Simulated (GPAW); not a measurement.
# HgSe (F-43m) in GPAW: a series of runs

The runs below take HgSe through wannier90, RPA correlation energy, with PBEsol, PBE.

All numbers are computed with GPAW 26.7.0; they aren't measurements. Logs are shortened: lines on timing, memory, paths and dates and some standing lists are left out, and cuts for length are marked. The log counts tension as positive stress, the text compression.

**1. The structure**

It takes space group F-43m (No. 216, cubic). The conventional cell has a = 6.078 Å, b = 6.078 Å, c = 6.078 Å, α = 90.00°, β = 90.00°, γ = 90.00°. Around Hg (site symmetry -43m) lie 4 Se at 2.63 Å. Se (site symmetry -43m) has 4 Hg at 2.63 Å as nearest neighbours.

**2. Wannier90, PBEsol**

File run.py:

```python
import json
import numpy as np
import subprocess
from ase import Atoms
from ase.dft.bandgap import bandgap
from ase.io import write
from ase.units import GPa
from gpaw import GPAW, PW, setup_paths
from gpaw.wannier.wannier90 import Wannier90

setup_paths.insert(0, '.')

atoms = Atoms(['Hg', 'Se'],
              cell=[[0.0, 3.039, 3.039],
                    [3.039, 0.0, 3.039],
                    [3.039, 3.039, 0.0]],
              scaled_positions=[[0.0, 0.0, 0.0],
                                [0.75, 0.75, 0.75]],
              pbc=True)

calc = GPAW(mode=PW(600),
            xc='PBEsol',
            kpts={'size': (8, 8, 8), 'gamma': True},
            occupations={'name': 'fermi-dirac', 'width': 0.05},
            nbands=18,
            convergence={'density': 1e-05, 'energy': 1e-05},
            maxiter=150,
            txt='gpaw.txt')
atoms.calc = calc
energy = atoms.get_potential_energy()
forces = atoms.get_forces()
stress = atoms.get_stress()
calc.write('gs.gpw')
write('result.traj', atoms)
print(f'Energy: {energy:.6f} eV')
print('Forces (eV/A):')
print(forces.round(4))
print('Stress (GPa):', (stress / GPa).round(3))
print('Fermi level:', round(calc.get_fermi_level(), 4), 'eV')
print(f'Gap: {bandgap(calc)[0]:.4f} eV, direct: {bandgap(calc, direct=True)[0]:.4f} eV')

nwann = sum(2 * l + 1 for setup in calc.setups for n, l in zip(setup.n_j, setup.l_j) if n > 0)
nbands = nwann + 8
full = calc.fixed_density(kpts={'size': (6, 6, 6), 'gamma': True}, symmetry='off', nbands=nbands + 6,
                          convergence={'bands': nbands, 'eigenstates': 1e-7}, txt='full.txt')
w90 = Wannier90(full, seed='w90', bands=range(nbands), spin=0)
w90.write_input(num_iter=0, dis_num_iter=500, dis_froz_max=0.5, search_shells=40)
subprocess.run(['wannier90.x', '-pp', 'w90'], check=True)
w90.write_projections()
w90.write_eigenvalues()
w90.write_overlaps()
subprocess.run(['wannier90.x', 'w90'], check=True)

words = open('w90_hr.dat').read().split('\n', 1)[1].split()
nr = int(words[1])
degeneracy = np.array(words[2:2 + nr], float)
hr = np.array(words[2 + nr:], float).reshape((nr, nwann, nwann, 7))
R, H = hr[:, 0, 0, :3], (hr[..., 5] + 1j * hr[..., 6]) / degeneracy[:, None, None]
path = atoms.cell.bandpath('GXWKGLUWLK,UX', npoints=40, eps=1e-4)
interp = np.array([np.linalg.eigvalsh(np.einsum('r,rji->ij', np.exp(2j * np.pi * R @ k), H)) for k in path.kpts])
exact = calc.fixed_density(kpts=path, symmetry='off', nbands=nwann + 6, convergence={'bands': nwann, 'eigenstates': 1e-7},
                           txt='bands.txt').band_structure().energies[0, :, :nwann]
window = exact < calc.get_fermi_level() + 0.5
miss = abs(interp - exact)[window]
print(f'{nwann} functions; bands in the frozen window, Wannier less DFT: mean {miss.mean():.4f} eV, largest {miss.max():.4f} eV')
json.dump({'interp': interp.tolist(), 'exact': exact.tolist(), 'kpts': path.kpts.tolist(), 'miss': [miss.mean(), miss.max()],
           'onsite': H[abs(R).sum(1).argmin()].diagonal().real.tolist()}, open('wannier.json', 'w'))
```

Potentials or basis: PAW data sets generated in the run's folder for this functional, pw.

Run with:

```sh
> gpaw-setup -f PBEsol Hg Se
> OMP_NUM_THREADS=1 python run.py
```

gpaw.txt:

```text
__  _  _
 | _ |_)|_||  |
 |__||  | ||/\| - 26.7.0

Input parameters:
  mode=PW(ecut=600.0),
  convergence={'density': 1e-05, 'energy': 1e-05},
  kpts=MonkhorstPack(size=(8, 8, 8), gamma=True),
  maxiter=150,
  nbands=18,
  occupations=Occupations(name='fermi-dirac', width=0.05),
  xc=XC(name='PBEsol')

Diagonalizing LCAO Hamiltonian
Converting LCAO to pw mode

                     Se

       Hg

Atoms  # Å, Bohr magnetons
|   | symbol |        x |        y |        z |    initial magnetic moments |
|---|--------|----------|----------|----------|-----------------------------|
| 0 |     Hg | 0.000000 | 0.000000 | 0.000000 | ( 0.0000,  0.0000,  0.0000) |
| 1 |     Se | 4.558500 | 4.558500 | 4.558500 | ( 0.0000,  0.0000,  0.0000) |

Unit cell  # Å
| periodic |        x |        y |        z |  lengths |    angles |
|----------|----------|----------|----------|----------|-----------|
|      yes | 0.000000 | 3.039000 | 3.039000 | 4.297795 | 60.000000 |
|      yes | 3.039000 | 0.000000 | 3.039000 | 4.297795 | 60.000000 |
|      yes | 3.039000 | 3.039000 | 0.000000 | 4.297795 | 60.000000 |

Number of symmetries: 24
Symmetry operations  # r_c * U_cc + t_c -> r_c
|    | kind |            matrix            |
|----|------|------------------------------|
|  0 |  E   |  1, 0, 0,  0, 1, 0,  0, 0, 1 |
|  1 |  σ   |  1, 0, 0,  0, 0, 1,  0, 1, 0 |
|  2 |  σ   |  1, 0,-1,  0, 1,-1,  0, 0,-1 |
|  3 |  C3  |  1, 0,-1,  0, 0,-1,  0, 1,-1 |
|  4 |  C3  |  1,-1, 0,  0,-1, 1,  0,-1, 0 |
|  5 |  σ   |  1,-1, 0,  0,-1, 0,  0,-1, 1 |
|  6 |  σ   |  0, 1, 0,  1, 0, 0,  0, 0, 1 |
|  7 |  C3  |  0, 1, 0,  0, 0, 1,  1, 0, 0 |
|  8 |  C2  |  0, 1,-1,  1, 0,-1,  0, 0,-1 |
|  9 |  S4  |  0, 1,-1,  0, 0,-1,  1, 0,-1 |
| 10 |  C3  |  0, 0, 1,  1, 0, 0,  0, 1, 0 |
| 11 |  σ   |  0, 0, 1,  0, 1, 0,  1, 0, 0 |
| 12 |  S4  |  0, 0,-1,  1, 0,-1,  0, 1,-1 |
| 13 |  C3  |  0, 0,-1,  0, 1,-1,  1, 0,-1 |
| 14 |  S4  |  0,-1, 1,  1,-1, 0,  0,-1, 0 |
| 15 |  C2  |  0,-1, 1,  0,-1, 0,  1,-1, 0 |
| 16 |  C3  |  0,-1, 0,  1,-1, 0,  0,-1, 1 |
| 17 |  S4  |  0,-1, 0,  0,-1, 1,  1,-1, 0 |
| 18 |  S4  | -1, 1, 0, -1, 0, 1, -1, 0, 0 |
| 19 |  C3  | -1, 1, 0, -1, 0, 0, -1, 0, 1 |
| 20 |  C3  | -1, 0, 1, -1, 1, 0, -1, 0, 0 |
| 21 |  S4  | -1, 0, 1, -1, 0, 0, -1, 1, 0 |
| 22 |  σ   | -1, 0, 0, -1, 1, 0, -1, 0, 1 |
| 23 |  C2  | -1, 0, 0, -1, 0, 1, -1, 1, 0 |

BZ-sampling:
  Number of BZ points: 512
  Number of IBZ points: 29

  Monkhorst-Pack size: [8, 8, 8]
  Monkhorst-Pack shift: [0.0625, 0.0625, 0.0625]

K-points  # in reciprocal-cell coordinates
|     |                                coordinates |     weight |
|-----|--------------------------------------------|------------|
|   0 | (  0.00000000,   0.00000000,   0.00000000) | 0.00195312 |
|   1 | (  0.12500000,   0.12500000,   0.00000000) | 0.01171875 |
|   2 | (  0.12500000,   0.12500000,   0.12500000) | 0.01562500 |
|   3 | (  0.25000000,   0.12500000,   0.12500000) | 0.02343750 |
|   4 | (  0.25000000,   0.25000000,   0.00000000) | 0.01171875 |
|   5 | (  0.25000000,   0.25000000,   0.12500000) | 0.04687500 |
|   6 | (  0.25000000,   0.25000000,   0.25000000) | 0.01562500 |
|   7 | (  0.37500000,   0.25000000,  -0.37500000) | 0.04687500 |
|   8 | (  0.37500000,   0.25000000,   0.12500000) | 0.04687500 |
|   9 | (  0.37500000,   0.25000000,   0.25000000) | 0.04687500 |
| ... |                                            |            |
|  28 | (  0.50000000,   0.50000000,   0.50000000) | 0.00781250 |

Plane wave coefficients: 1895
Cutoff: 600.0 eV

Spin-components: 1 (collinear spins)
Bands:           18
Projectors:      11
Spin-degeneracy: 2
Datatype:        complex128

Density:
  Valence electrons: 24.0
  Components: 1
  Grid points: [25 25 25]
  Charge: 0.0  # |e|

Potential:
  Grid points: [25 25 25]

species:
  Hg:
    name:    Mercury
    Z:       80.0
    valence: 18
    core:    62
    charge:  0.0  # [|e|]
    compensation charges:
      type: gauss
      rc: 0.41  # [Å]
      lmax: 2
    cutoffs:
      filter: 2.17  # [Å]
      core: 2.06  # [Å]
    projectors
    | kind |    occ | energy [eV] | rcut [Å] |
    |------|--------|-------------|----------|
    |   6s |  2.000 |      -6.832 |    1.307 |
    |   5p |  6.000 |     -66.590 |    1.291 |
    |   6p |  0.000 |      -1.002 |    1.291 |
    |   5d | 10.000 |      -9.910 |    1.302 |
    |    s |        |      20.379 |    1.307 |
    |    d |        |      17.301 |    1.302 |

    Using partial waves for Hg as LCAO basis

  Se:
    name:    Selenium
    Z:       34.0
    valence: 6
    core:    28
    charge:  0.0  # [|e|]
    compensation charges:
      type: gauss
      rc: 0.27  # [Å]
      lmax: 2
    cutoffs:
      filter: 1.77  # [Å]
      core: 2.67  # [Å]
    projectors
    | kind |    occ | energy [eV] | rcut [Å] |
    |------|--------|-------------|----------|
    |   4s |  2.000 |     -17.281 |    0.847 |
    |   4p |  4.000 |      -6.511 |    1.005 |
    |    s |        |       9.930 |    0.847 |
    |    p |        |      20.700 |    1.005 |
    |    d |        |       0.000 |    0.847 |

    Using partial waves for Se as LCAO basis

Reference energy: -599068.620163  # eV

eigensolver:
  PPCG
  Converge bands: occupied
  niter=2

density mixing:
  MSR1-Mixer
  Pratt-step length: 0.05
  Maximum mixing coefficient: 0.75
  Old densities: 10
  SVD Regularization: 0.005
  Good broyden scale: 1.0
  Trust region scale: 1.0
  Backstep threshold: 4.0
  History deletion threshold: 6.0
  Fourier metric: weight=20.0, sigma=0.015

occupation numbers:
  Fermi-Dirac:
    width: 0.0500  # eV

poisson solver:
  ecut: 4800.0  # eV

xc functional:
  name: PBEsol with 2 nearest neighbor stencil

convergence criteria:
- Maximum integral of absolute [dens]ity change: 1e-05 electrons / valence electron
- Maximum [total energy] change in last 3 cyles: 1e-05 eV / valence electron
- Maximum integral of absolute [eigenst]ate change: 4e-08 eV^2 / valence electron
maximum number of iterations: 150

SCF iterations
|iter     | |      energy | eigst |  dens |
|---------|-|-------------|-------|-------|
|iter:   1| |   -5.801445 | -0.16 |       |
|iter:   2| |   -5.742418 | -2.22 | -1.39 |
|iter:   3| |   -5.583209 | -1.86 | -1.43 |
|iter:   4| |   -5.594075 | -2.71 | -1.91 |
|iter:   5| |   -5.598225 | -3.23 | -2.30 |
|iter:   6| |   -5.598460 | -4.68 | -3.33 |
|iter:   7| |   -5.598512 | -5.06 | -3.74 |
|iter:   8| |   -5.598513c| -6.72 | -4.32 |
|iter:   9| |   -5.598513c| -7.60c| -5.02c|

Converged in 9 steps
Energy contributions relative to reference atoms: (reference = -599068.620163)

Energy contributions:
  Kinetic:          30.678503
  Coulomb:         -25.487250
  Zero:             -2.220373
  External:          0.000000
  Xc:               -8.569095
  Entropy:          -0.000595
  Spinorbit:         0.000000
  ----------------------------
  Free energy:      -5.598810
  Extrapolated:     -5.598513

dipole moment: (-17.526423, -17.526423, -17.526423)  # |e|*Ang

Fermi level: 4.384
Eigenvalues  # (at kpt = [0.000, 0.000, 0.000])
| band index |      eig [eV] | occ [0-2] |
|------------|---------------|-----------|
|          0 |       -58.724 |     2.000 |
|        ... |               |           |
|          5 |        -2.952 |     2.000 |
|          6 |        -2.952 |     2.000 |
|          7 |        -2.226 |     2.000 |
|          8 |        -2.226 |     2.000 |
|          9 |         3.408 |     2.000 |
|         10 |         4.330 |     1.495 |
|         11 |         4.330 |     1.495 |
|         12 |         4.330 |     1.495 |
|         13 |         9.770 |     0.000 |
|         14 |         9.770 |     0.000 |
|         15 |         9.770 |     0.000 |
|         16 |        12.769 |     0.000 |
|         17 |        15.632 |     0.000 |

No gap
No difference between direct/indirect transitions

Forces  # eV/Ang
|        x |        y |       z |
|----------|----------|---------|
| -0.00000 |  0.00000 | 0.00000 |  # Hg   0
| -0.00000 | -0.00000 | 0.00000 |  # Se   1

Stress tensor  # eV/Ang^3
|         x |         y |         z |
|-----------|-----------|-----------|
| -0.011868 | -0.000000 |  0.000000 |
| -0.000000 | -0.011868 |  0.000000 |
|  0.000000 |  0.000000 | -0.011868 |

# Writing to gs.gpw (mode='')
```

Run time: 4.4 min. Hardware: 1 thread of Arm Neoverse V1, shared host; peak memory 1.7 GiB.

What came out:

```
Free energy            : -5.5988 eV
Pressure               : 1.9 GPa
Band gap on the k mesh : none (metal or under the smearing width)
Total Wannier spread   : 19.26 Å² over 16 functions
```

Levels at the corners of the path, in eV from the Fermi level:
| point | band 8 | band 9 | band 10 | band 11 | band 12 | band 13 | band 14 | band 15 | band 16 |
| --- | --- | --- | --- | --- | --- | --- | --- | --- | --- |
| Γ | -6.61 | -6.61 | -0.98 | -0.05 | -0.05 | -0.05 | 5.39 | 5.39 | 5.39 |
| X | -6.50 | -6.23 | -5.15 | -2.39 | -2.39 | 2.76 | 2.82 | 8.28 | 9.75 |
| W | -6.66 | -5.98 | -5.34 | -2.85 | -2.52 | 3.64 | 4.97 | 5.95 | 7.27 |
| K | -6.56 | -6.06 | -5.30 | -3.00 | -1.96 | 2.88 | 4.37 | 7.76 | 8.12 |
| Γ | -6.61 | -6.61 | -0.98 | -0.05 | -0.05 | -0.05 | 5.39 | 5.39 | 5.39 |
| L | -6.56 | -6.27 | -5.58 | -1.04 | -1.04 | 1.06 | 6.15 | 6.15 | 6.82 |
| U | -6.56 | -6.06 | -5.30 | -3.00 | -1.96 | 2.88 | 4.37 | 7.76 | 8.12 |
| W | -6.66 | -5.98 | -5.34 | -2.85 | -2.52 | 3.64 | 4.97 | 5.95 | 7.27 |
| L | -6.56 | -6.27 | -5.58 | -1.04 | -1.04 | 1.06 | 6.15 | 6.15 | 6.82 |
| K | -6.56 | -6.06 | -5.30 | -3.00 | -1.96 | 2.88 | 4.37 | 7.76 | 8.12 |
| U | -6.56 | -6.06 | -5.30 | -3.00 | -1.96 | 2.88 | 4.37 | 7.76 | 8.12 |
| X | -6.50 | -6.23 | -5.15 | -2.39 | -2.39 | 2.76 | 2.82 | 8.28 | 9.75 |

Wannier centres (Å) and spreads (Å²):
```
function       x       y       z  spread
       1   0.000   0.000   0.000   2.096
       2   0.000   0.000   0.000   0.078
       3   0.000   0.000   0.000   0.078
       4   0.000   0.000   0.000   0.078
       5   0.001  -0.004   0.004   2.902
       6   0.003   0.001  -0.008   2.901
       7  -0.004   0.003   0.002   2.902
       8   0.000   0.000   0.000   0.496
       9   0.000   0.000   0.000   0.496
      10   0.000   0.000   0.000   0.506
      11   0.000   0.000   0.000   0.496
      12   0.000   0.000   0.000   0.506
      13   4.558   4.558   4.558   1.064
      14   4.559   4.559   4.559   1.555
      15   4.559   4.559   4.560   1.555
      16   4.559   4.559   4.559   1.555
```

Caveat: spin-orbit coupling is left out, which moves the levels of the heavy elements.

(Part 1 of 3 ends here.)
